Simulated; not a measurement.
**CdBr2: optics and band edges**

What do the bands imply for light and for carriers? Levels are solved on a fine mesh after the ground state. Runs: reference run (LAPW); unstrained (LAPW); under 2 GPa (LAPW); under 4 GPa (LAPW); under 7 GPa (LAPW); under 10 GPa (LAPW); under 15 GPa (LAPW). Companion runs by PAW are cited.

The COD entry's cell or inner coordinates are ideal or old and differ from later refinements, so a difference from it is no clean test against experiment.

Method: DFT PBEsol, all-electron LAPW, scalar-relativistic unless said.

1 further run of the same task is left out (it didn't finish).

## Step 1: Starting point

It takes space group R-3m (No. 166, trigonal). Conventional cell: a = 3.970 Å, b = 3.970 Å, c = 19.708 Å, α = 90.00°, β = 90.00°, γ = 120.00°. Cd (site symmetry -3m) has 6 Br at 2.77 Å as nearest neighbours. Around Br (site symmetry 3m) lie 3 Cd at 2.77 Å.

Structure file:

```
CELL_PARAMETERS angstrom
1.98486 1.14596 6.56943
-1.98486 1.14596 6.56943
0.00000 -2.29192 6.56943
ATOMIC_POSITIONS crystal
Cd 0.00000 0.00000 0.00000
Br 0.25451 0.25451 0.25451
Br 0.74549 0.74549 0.74549
```

Cartesian axes are those of the input's lattice vectors. The structure goes back to a database entry.

## Step 2: Reference run, fine mesh, LAPW

Input file input.yaml:

```yaml
crystal:
  lattice:
    - [1.98486270867, 1.14596101915, 6.56942555451]
    - [-1.98486270867, 1.14596101915, 6.56942555451]
    - [0.0, -2.29192203831, 6.56942555451]
  atoms:
    - { symbol: Cd, position: [0.0, 0.0, 0.0] }
    - { symbol: Br, position: [0.2545101857, 0.2545101857, 0.2545101857] }
    - { symbol: Br, position: [0.7454898143, 0.7454898143, 0.7454898143] }
kpoints:
  mp_grid: { grid: [6, 6, 6] }
scf:
  occupations: { method: fixed }
hamiltonian:
  xc: pbesol
  pseudopotentials: { kind: all_electron, lapw: { basis_error: 0.001 } }
output:
  forces: true
  stress: true
  eigenvalues: true
  eigenstates:
    nscf_kmesh: { grid: [10, 10, 10] }
    de_dk: true
    e_range: [-9, 12.85437644047]
checkpoint:
  write: ck
  write_wavefunctions: false
```

On the command line:

```
$ dft run input.yaml --threads 1 --pin off --max-ram 3072MiB --backend cpu --events-out ev --progress --plain --runs-dir out
```

The program printed, cut to the lines that bear on the results:

```text
LAPW: plane waves up to 7.855 Å⁻¹, error target 1.0e-3 eV per atom; small_component_spin mean_spin; Br in spheres of 1.310 Å, 25 of its electrons in bands, Dirac shells []; Cd in spheres of 1.459 Å, 20 of its electrons in bands, Dirac shells [] (how accurate: [...]
Pseudopotentials: kind: all_electron
Pseudopotential: Cd, LAPW, valence charge 20, lapw/all_electron/scalar/gaussian/Cd, Koelling and Harmon's equation, gaussian nucleus
Pseudopotential: Br, LAPW, valence charge 25, lapw/all_electron/scalar/gaussian/Br, Koelling and Harmon's equation, gaussian nucleus
Functional definition: PBEsol
[...]
davidson cushion auto → on  (no smearing: the cushion is to keep the highest requested band from converging to the state above it; pin scf.eigensolver.cushion to override)
Crystal: 3 atoms, lattice volume = 89.656 Å³
Basis set: ecut = 235.09558271243674 eV, 707 PW (Γ), FFT grids on a1−a3, a2−a3, a3, exchange–correlation at level 2
Bands: 42, of which v1, the nominal top of the filled ones, is band 35 counted from 1 (34 counted from 0)
Symmetry: 12 space group operations
Space group: R-3m (ITA 166), of the structure as read, at distance tolerance 4.5e-5 Å
k-points: 32 of 216
[...]
SCF iter   1: F=—  HF=-293924.999940 eV  |F-HF|=—  |Δ(HF+E_count)|=         —  Δρ=2.15e-2  dr2=1.06e0  ethr=1.52e-3  ⟨swp⟩=2.0  Hψ=8512  notcnv=0
[...]
the basis was enlarged: its passes take 1.9 MiB over the memory plan, 1 of 1 planned eigensolver slots
[...]
SCF iter  12: F=-293924.568307 eV  HF=-293924.568307 eV  |F-HF|=5.82e-11  |Δ(HF+E_count)|=  1.75e-10  Δρ=8.54e-8  dr2=9.38e-12  ethr=6.49e-12 (applied; sched 1.00e-12)  ⟨swp⟩=2.2  Hψ=4133  notcnv=0
[...]
NSCF: frozen V_eff on 116 k-points
SCF converged after 12 iterations
Free energy (F): -293924.568307 eV
[...]
E sigma→0 (E₀):  -293924.568307 eV
Fermi energy:    5.393108 eV
[...]
--- Forces (eV/Å), atoms counted from 1 ---
  atom   1  Cd     0.00000000    -0.00000000    -0.00000000
  atom   2  Br     0.00000000    -0.00000000     0.00028402
  atom   3  Br     0.00000000     0.00000000    -0.00028402
[...]
--- Stress (GPa, compression-positive) ---
        0.005351       0.000000       0.000000
        0.000000       0.005351       0.000000
        0.000000       0.000000       0.000270
  P = ⅓ Tr σ = 0.0037 GPa (0.037 kbar)
--- Band table (eV; the first three rows and the last of 32) ---
[...]
--- Fermi surface from the table of eigenstates not read: on its mesh, or on one of the eight of every second point, the electrons fill whole bands (an insulator's do; a metal wants a denser output.eigenstates.nscf_kmesh) ---
```

Wall time 40 s (1 thread of Intel Xeon 6975P-C (Granite Rapids), shared host); peak memory 0.5 GiB.

On the fine mesh the gap is 2.858 eV and the least direct gap 2.926 eV.

## Step 3: Reference run, band extrema, LAPW

Input file input.yaml:

```yaml
crystal:
  lattice:
    - [1.98486270867, 1.14596101915, 6.56942555451]
    - [-1.98486270867, 1.14596101915, 6.56942555451]
    - [0.0, -2.29192203831, 6.56942555451]
  atoms:
    - { symbol: Cd, position: [0.0, 0.0, 0.0] }
    - { symbol: Br, position: [0.2545101857, 0.2545101857, 0.2545101857] }
    - { symbol: Br, position: [0.7454898143, 0.7454898143, 0.7454898143] }
kpoints:
  mp_grid: { grid: [6, 6, 6] }
scf:
  occupations: { method: fixed }
hamiltonian:
  xc: pbesol
  pseudopotentials: { kind: all_electron, lapw: { basis_error: 0.001 } }
output:
  eigenstates:
    kpoints:
      - [0.0, 0.0, 0.0]
      - [0.001579504, -0.001579504, 0.0]
      - [0.003159007, -0.003159007, 0.0]
      - [0.006318014, -0.006318014, 0.0]
      - [0.000911927, 0.000911927, -0.001823854]
      - [0.001823854, 0.001823854, -0.003647707]
      - [0.003647707, 0.003647707, -0.007295414]
      - [0.005227783, 0.005227783, 0.005227783]
      - [0.010455566, 0.010455566, 0.010455566]
      - [0.020911131, 0.020911131, 0.020911131]
      - [0.001761707, -0.000472048, -0.001289659]
      - [0.003523415, -0.000944096, -0.002579319]
      - [0.007046829, -0.001888192, -0.005158637]
      - [0.004813478, 0.002579723, 0.003696601]
      - [0.009626957, 0.005159446, 0.007393201]
      - [0.019253913, 0.010318892, 0.014786403]
      - [0.00434143, 0.00434143, 0.002406941]
      - [0.008682861, 0.008682861, 0.004813883]
      - [0.017365721, 0.017365721, 0.009627766]
      - [0.00445669, 0.002632836, 0.001965259]
      - [0.00891338, 0.005265672, 0.003930519]
      - [0.017826759, 0.010531345, 0.007861038]
      - [0.0, -0.5, -0.5]
      - [0.001579504, -0.501579504, -0.5]
      - [0.003159007, -0.503159007, -0.5]
      - [0.006318014, -0.506318014, -0.5]
      - [0.000911927, -0.499088073, -0.501823854]
      - [0.001823854, -0.498176146, -0.503647707]
      - [0.003647707, -0.496352293, -0.507295414]
      - [0.005227783, -0.494772217, -0.494772217]
      - [0.010455566, -0.489544434, -0.489544434]
      - [0.020911131, -0.479088869, -0.479088869]
      - [0.001761707, -0.500472048, -0.501289659]
      - [0.003523415, -0.500944096, -0.502579319]
      - [0.007046829, -0.501888192, -0.505158637]
      - [0.000472048, -0.501761707, -0.498710341]
      - [0.000944096, -0.503523415, -0.497420681]
      - [0.001888192, -0.507046829, -0.494841363]
      - [0.004813478, -0.497420277, -0.496303399]
      - [0.009626957, -0.494840554, -0.492606799]
      - [0.019253913, -0.489681108, -0.485213597]
      - [0.00434143, -0.49565857, -0.497593059]
      - [0.008682861, -0.491317139, -0.495186117]
      - [0.017365721, -0.482634279, -0.490372234]
      - [-0.5, -0.5, -0.5]
      - [-0.498420496, -0.501579504, -0.5]
      - [-0.496840993, -0.503159007, -0.5]
      - [-0.493681986, -0.506318014, -0.5]
      - [-0.499088073, -0.499088073, -0.501823854]
      - [-0.498176146, -0.498176146, -0.503647707]
      - [-0.496352293, -0.496352293, -0.507295414]
      - [-0.494772217, -0.494772217, -0.494772217]
      - [-0.489544434, -0.489544434, -0.489544434]
      - [-0.479088869, -0.479088869, -0.479088869]
      - [-0.498238293, -0.500472048, -0.501289659]
      - [-0.496476585, -0.500944096, -0.502579319]
      - [-0.492953171, -0.501888192, -0.505158637]
      - [-0.495186522, -0.497420277, -0.496303399]
      - [-0.490373043, -0.494840554, -0.492606799]
      - [-0.480746087, -0.489681108, -0.485213597]
      - [-0.49565857, -0.49565857, -0.497593059]
      - [-0.491317139, -0.491317139, -0.495186117]
      - [-0.482634279, -0.482634279, -0.490372234]
      - [-0.49554331, -0.497367164, -0.498034741]
      - [-0.49108662, -0.494734328, -0.496069481]
      - [-0.482173241, -0.489468655, -0.492138962]
      - [-1.3e-07, 0.189236572, -0.189236697]
      - [0.001579374, 0.187657068, -0.189236697]
      - [0.003158877, 0.186077565, -0.189236697]
      - [0.006317884, 0.182918558, -0.189236697]
      - [-0.001579634, 0.190816075, -0.189236697]
      - [-0.003159137, 0.192395579, -0.189236697]
      - [-0.006318144, 0.195554586, -0.189236697]
      - [0.000911797, 0.190148499, -0.19106055]
      - [0.001823724, 0.191060426, -0.192884404]
      - [0.003647577, 0.192884279, -0.196532111]
      - [-0.000912057, 0.188324645, -0.187412843]
      - [-0.001823984, 0.187412718, -0.18558899]
      - [-0.003647837, 0.185588865, -0.181941282]
      - [0.005227653, 0.194464355, -0.184008914]
      - [0.010455436, 0.199692137, -0.178781131]
      - [0.020911001, 0.210147703, -0.168325566]
      - [-0.005227913, 0.184008789, -0.19446448]
      - [-0.010455695, 0.178781006, -0.199692262]
      - [-0.020911261, 0.168325441, -0.210147828]
      - [0.001761577, 0.188764524, -0.190526356]
      - [0.003523285, 0.188292476, -0.191816015]
      - [0.007046699, 0.18734838, -0.194395334]
      - [-0.001761837, 0.18970862, -0.187947038]
      - [-0.003523545, 0.190180668, -0.186657378]
      - [-0.007046959, 0.191124764, -0.18407806]
      - [0.000471918, 0.187474865, -0.187947038]
      - [0.000943966, 0.185713157, -0.186657378]
      - [0.001888062, 0.182189743, -0.18407806]
      - [-0.000472178, 0.190998279, -0.190526356]
      - [-0.000944226, 0.192759987, -0.191816015]
      - [-0.001888322, 0.196283401, -0.194395334]
      - [0.004813348, 0.191816295, -0.185540096]
      - [0.009626827, 0.194396018, -0.181843496]
      - [0.019253783, 0.199555464, -0.174450294]
      - [-0.004813608, 0.186656849, -0.192933297]
      - [-0.009627087, 0.184077126, -0.196629898]
      - [-0.019254043, 0.17891768, -0.204023099]
      - [0.0043413, 0.193578002, -0.186829755]
      - [0.008682731, 0.197919432, -0.184422814]
      - [0.017365591, 0.206602293, -0.179608931]
      - [-0.00434156, 0.184895142, -0.191643638]
      - [-0.00868299, 0.180553711, -0.19405058]
      - [-0.017365851, 0.171870851, -0.198864462]
    de_dk: true
    e_range: [-3, 5.857547729897]
checkpoint:
  read: ck
  post_process_only: true
```

On the command line:

```
$ dft run input.yaml --threads 1 --pin off --max-ram 3072MiB --backend cpu --events-out ev --progress --plain --runs-dir out
```

The program printed, cut to the lines that bear on the results:

```text
LAPW: plane waves up to 7.855 Å⁻¹, error target 1.0e-3 eV per atom; small_component_spin mean_spin; Br in spheres of 1.310 Å, 25 of its electrons in bands, Dirac shells []; Cd in spheres of 1.459 Å, 20 of its electrons in bands, Dirac shells [] (how accurate: [...]
[... 4 set-up lines as earlier in the session ...]
[...]
Crystal: 3 atoms, lattice volume = 89.656 Å³
Basis set: ecut = 235.09558271243674 eV, 707 PW (Γ), FFT grids on a1−a3, a2−a3, a3, exchange–correlation at level 2
Bands: 42, of which v1, the nominal top of the filled ones, is band 35 counted from 1 (34 counted from 0)
[... 2 set-up lines as earlier in the session ...]
k-points: 32 of 216
[...]
Stability of the state it starts from, as read at its close in the unpolarized treatment: not read negative (Ritz values of 1 − χ₀K, real part plus size of imaginary part, from 0.97 to 0.99, by its mixing steps under the symmetry group of the SCF that read it)
[...]
NSCF: frozen V_eff on 32 k-points
the basis was enlarged: its passes take 1.9 MiB over the memory plan, 1 of 1 planned eigensolver slots
SCF 1: post-processed at a frozen density
NSCF: frozen V_eff on 109 k-points
post-processed at a frozen density (a non-self-consistent diagonalisation pass)
Frozen density: held to its close (this run's Kohn–Sham map moves it by 0.927 times the closing residual that it is held to, a close tighter than 2.5e-8 e/Å³ being held as that figure; up to 4 times is held)
Free energy (F): -293924.568307 eV
[...]
E sigma→0 (E₀):  -293924.568307 eV
Fermi energy:    5.393108 eV
[...]
--- Band table (eV; the first three rows and the last of 32) ---
[...]
```

Run time: 26 s. Hardware: 1 thread of Intel Xeon 6975P-C (Granite Rapids), shared host; peak memory 0.47 GiB.

Band extrema and masses (electron masses, negative for holes; branches count from the edge):

```csv
side,k,valleys,level (eV),direction,branch,mass
conduction,Γ,1,2.858,100,1,0.268
conduction,Γ,1,2.858,010,1,0.268
conduction,Γ,1,2.858,001,1,0.312
conduction,Γ,1,2.858,110,1,0.268
conduction,Γ,1,2.858,111,1,0.281
conduction,F,3,3.512,100,1,0.597
conduction,F,3,3.512,010,1,0.482
conduction,F,3,3.512,001,1,0.740
conduction,F,3,3.512,110,1,0.655
valence,T,1,0.000,100,1,-34.868
valence,T,1,0.000,100,2,-0.431
valence,T,1,-0.521,100,3,-1.124
valence,T,1,0.000,010,1,-35.336
valence,T,1,0.000,010,2,-0.431
valence,T,1,-0.521,010,3,-1.124
valence,T,1,0.000,001,1,-5.974
valence,T,1,0.000,001,2,-5.974
valence,T,1,-0.521,001,3,5.744
valence,T,1,0.000,110,1,-35.100
valence,T,1,0.000,110,2,-0.431
valence,T,1,-0.521,110,3,-1.124
valence,T,1,0.000,111,1,-24.155
valence,T,1,0.000,111,2,-0.611
valence,T,1,-0.521,111,3,-1.776
valence,"(0.000, 0.189, -0.189)",6,-0.040,100,1,-2.108
valence,"(0.000, 0.189, -0.189)",6,-0.733,100,2,0.292
```

## Step 4: Unstrained, LAPW

Input file input.yaml:

```yaml
crystal:
  lattice:
    - [1.98486270867, 1.14596101915, 6.56942555451]
    - [-1.98486270867, 1.14596101915, 6.56942555451]
    - [0.0, -2.29192203831, 6.56942555451]
  atoms:
    - { symbol: Cd, position: [0.0, 0.0, 0.0] }
    - { symbol: Br, position: [0.2545101857, 0.2545101857, 0.2545101857] }
    - { symbol: Br, position: [0.7454898143, 0.7454898143, 0.7454898143] }
kpoints:
  mp_grid: { grid: [6, 6, 6] }
scf:
  occupations: { method: fixed }
  convergence: { dr2_threshold: 1.0e-10 }
hamiltonian:
  xc: pbesol
  pseudopotentials: { kind: all_electron, lapw: { basis_error: 0.0005 } }
output:
  forces: true
  stress: true
  eigenstates:
    kpoints:
      - [0.0, 0.0, 0.0]
      - [0.0, 0.5, 0.5]
      - [0.5, 0.0, 0.5]
      - [0.5, 0.5, 0.0]
      - [0.5, 0.5, 0.5]
      - [1.3e-07, -0.189236572, 0.189236697]
      - [-0.189236572, 1.3e-07, 0.189236697]
      - [-0.189236572, 0.189236697, 1.3e-07]
      - [-0.5, 0.0, 0.0]
      - [0.0, -0.5, 0.0]
      - [0.0, 0.0, -0.5]
  eigenvalues: true
```

On the command line:

```
$ dft run input.yaml --threads 1 --pin off --max-ram 3072MiB --backend cpu --events-out ev --progress --plain --runs-dir out
```

The program printed, cut to the lines that bear on the results:

```text
LAPW: plane waves up to 8.178 Å⁻¹, error target 5.0e-4 eV per atom; small_component_spin mean_spin; Br in spheres of 1.315 Å, 25 of its electrons in bands, Dirac shells []; Cd in spheres of 1.454 Å, 20 of its electrons in bands, Dirac shells [] (how accurate: [...]
[... 4 set-up lines as earlier in the session ...]
[...]
davidson cushion auto → on  (no smearing: the cushion is to keep the highest requested band from converging to the state above it; pin scf.eigensolver.cushion to override)
Crystal: 3 atoms, lattice volume = 89.656 Å³
[...]
the basis was enlarged: its passes take 151.7 KiB over the memory plan, 1 of 1 planned eigensolver slots
[...]
SCF iter  11: F=-293924.568875 eV  HF=-293924.568875 eV  |F-HF|=3.49e-10  |Δ(HF+E_count)|=  6.98e-10  Δρ=2.19e-7  dr2=6.49e-11  ethr=6.74e-12 (applied; sched 1.66e-12)  ⟨swp⟩=3.0  Hψ=4301  notcnv=0
[...]
NSCF: frozen V_eff on 11 k-points
SCF converged after 11 iterations
Free energy (F): -293924.568875 eV
[...]
E sigma→0 (E₀):  -293924.568875 eV
Fermi energy:    5.393111 eV
[...]
--- Forces (eV/Å), atoms counted from 1 ---
  atom   1  Cd     0.00000000     0.00000000     0.00000000
  atom   2  Br     0.00000000    -0.00000000     0.00024396
  atom   3  Br     0.00000000     0.00000000    -0.00024396
[...]
--- Stress (GPa, compression-positive) ---
        0.003387       0.000000       0.000000
        0.000000       0.003387       0.000000
        0.000000       0.000000      -0.001407
  P = ⅓ Tr σ = 0.0018 GPa (0.018 kbar)
--- Band table (eV; the first three rows and the last of 32) ---
[...]
```

Wall time 18 s (1 thread of Intel Xeon 6975P-C (Granite Rapids), shared host); peak memory 0.45 GiB.

Gap on the 6×6×6 mesh: 2.8576 eV.

## Step 5: Under 2 GPa, LAPW

Edit input.yaml of step 4 so:

```diff
@@ -2,9 +2,9 @@
   lattice:
-    - [1.98486270867, 1.14596101915, 6.56942555451]
-    - [-1.98486270867, 1.14596101915, 6.56942555451]
-    - [0.0, -2.29192203831, 6.56942555451]
+    - [1.95236030261, 1.12719574626, 6.02755674515]
+    - [-1.95236030261, 1.12719574626, 6.02755674515]
+    - [0.0, -2.25439149253, 6.02755674515]
   atoms:
     - { symbol: Cd, position: [0.0, 0.0, 0.0] }
-    - { symbol: Br, position: [0.2545101857, 0.2545101857, 0.2545101857] }
-    - { symbol: Br, position: [0.7454898143, 0.7454898143, 0.7454898143] }
+    - { symbol: Br, position: [0.246939882942, 0.246939882942, 0.246939882942] }
+    - { symbol: Br, position: [0.753060117058, 0.753060117058, 0.753060117058] }
 kpoints:
```

On the command line:

```
$ dft run input.yaml --threads 1 --pin off --max-ram 3072MiB --backend cpu --events-out ev --progress --plain --runs-dir out
```

The program printed, cut to the lines that bear on the results:

```text
LAPW: plane waves up to 8.278 Å⁻¹, error target 5.0e-4 eV per atom; small_component_spin mean_spin; Br in spheres of 1.304 Å, 25 of its electrons in bands, Dirac shells []; Cd in spheres of 1.439 Å, 20 of its electrons in bands, Dirac shells [] (how accurate: [...]
[... 4 set-up lines as earlier in the session ...]
[...]
davidson cushion auto → on  (no smearing: the cushion is to keep the highest requested band from converging to the state above it; pin scf.eigensolver.cushion to override)
Crystal: 3 atoms, lattice volume = 79.589 Å³
[...]
the basis was enlarged: its passes take 151.7 KiB over the memory plan, 1 of 1 planned eigensolver slots
[...]
SCF iter  11: F=-293924.522843 eV  HF=-293924.522843 eV  |F-HF|=2.91e-10  |Δ(HF+E_count)|=   1.11e-9  Δρ=2.55e-7  dr2=6.06e-11  ethr=6.79e-12 (applied; sched 1.78e-12)  ⟨swp⟩=3.0  Hψ=4346  notcnv=0
[...]
NSCF: frozen V_eff on 11 k-points
SCF converged after 11 iterations
Free energy (F): -293924.522843 eV
[...]
E sigma→0 (E₀):  -293924.522843 eV
Fermi energy:    7.205246 eV
[...]
--- Forces (eV/Å), atoms counted from 1 ---
  atom   1  Cd    -0.00000000     0.00000000     0.00000000
  atom   2  Br    -0.00000000    -0.00000000     0.00129548
  atom   3  Br     0.00000000     0.00000000    -0.00129548
[...]
--- Stress (GPa, compression-positive) ---
        2.003185       0.000000       0.000000
        0.000000       2.003185       0.000000
        0.000000       0.000000       2.000203
  P = ⅓ Tr σ = 2.0022 GPa (20.022 kbar)
--- Band table (eV; the first three rows and the last of 32) ---
[...]
```

Wall time 17 s (1 thread of Intel Xeon 6975P-C (Granite Rapids), shared host); peak memory 0.44 GiB.

Gap on the 6×6×6 mesh: 2.6868 eV.

## Step 6: Under 4 GPa, LAPW

Edit input.yaml of step 5 so:

```diff
@@ -2,9 +2,9 @@
   lattice:
-    - [1.95236030261, 1.12719574626, 6.02755674515]
-    - [-1.95236030261, 1.12719574626, 6.02755674515]
-    - [0.0, -2.25439149253, 6.02755674515]
+    - [1.92518720387, 1.1115073504, 5.87634356356]
+    - [-1.92518720387, 1.1115073504, 5.87634356356]
+    - [0.0, -2.2230147008, 5.87634356356]
   atoms:
     - { symbol: Cd, position: [0.0, 0.0, 0.0] }
-    - { symbol: Br, position: [0.246939882942, 0.246939882942, 0.246939882942] }
-    - { symbol: Br, position: [0.753060117058, 0.753060117058, 0.753060117058] }
+    - { symbol: Br, position: [0.244307407654, 0.244307407654, 0.244307407654] }
+    - { symbol: Br, position: [0.755692592346, 0.755692592346, 0.755692592346] }
 kpoints:
```

On the command line:

```
$ dft run input.yaml --threads 1 --pin off --max-ram 3072MiB --backend cpu --events-out ev --progress --plain --runs-dir out
```

The program printed, cut to the lines that bear on the results:

```text
LAPW: plane waves up to 8.362 Å⁻¹, error target 5.0e-4 eV per atom; small_component_spin mean_spin; Br in spheres of 1.295 Å, 25 of its electrons in bands, Dirac shells []; Cd in spheres of 1.426 Å, 20 of its electrons in bands, Dirac shells [] (how accurate: [...]
[... 4 set-up lines as earlier in the session ...]
[...]
davidson cushion auto → on  (no smearing: the cushion is to keep the highest requested band from converging to the state above it; pin scf.eigensolver.cushion to override)
Crystal: 3 atoms, lattice volume = 75.447 Å³
[...]
the basis was enlarged: its passes take 151.7 KiB over the memory plan, 1 of 1 planned eigensolver slots
[...]
SCF iter  11: F=-293924.447193 eV  HF=-293924.447193 eV  |F-HF|=1.75e-10  |Δ(HF+E_count)|=   1.92e-9  Δρ=2.99e-7  dr2=9.13e-11  ethr=6.86e-12 (applied; sched 2.16e-12)  ⟨swp⟩=3.1  Hψ=4406  notcnv=0
[...]
NSCF: frozen V_eff on 11 k-points
SCF converged after 11 iterations
Free energy (F): -293924.447193 eV
[...]
E sigma→0 (E₀):  -293924.447193 eV
Fermi energy:    8.114859 eV
[...]
--- Forces (eV/Å), atoms counted from 1 ---
  atom   1  Cd    -0.00000000    -0.00000000    -0.00000000
  atom   2  Br     0.00000000     0.00000000    -0.00012913
  atom   3  Br     0.00000000     0.00000000     0.00012913
[...]
--- Stress (GPa, compression-positive) ---
        3.998276       0.000000       0.000000
        0.000000       3.998276       0.000000
        0.000000       0.000000       3.987966
  P = ⅓ Tr σ = 3.9948 GPa (39.948 kbar)
--- Band table (eV; the first three rows and the last of 32) ---
[...]
```

Run time: 16 s. Hardware: 1 thread of Intel Xeon 6975P-C (Granite Rapids), shared host; peak memory 0.44 GiB.

Gap on the 6×6×6 mesh: 2.6769 eV.

(Continued in part 2 of 2.)
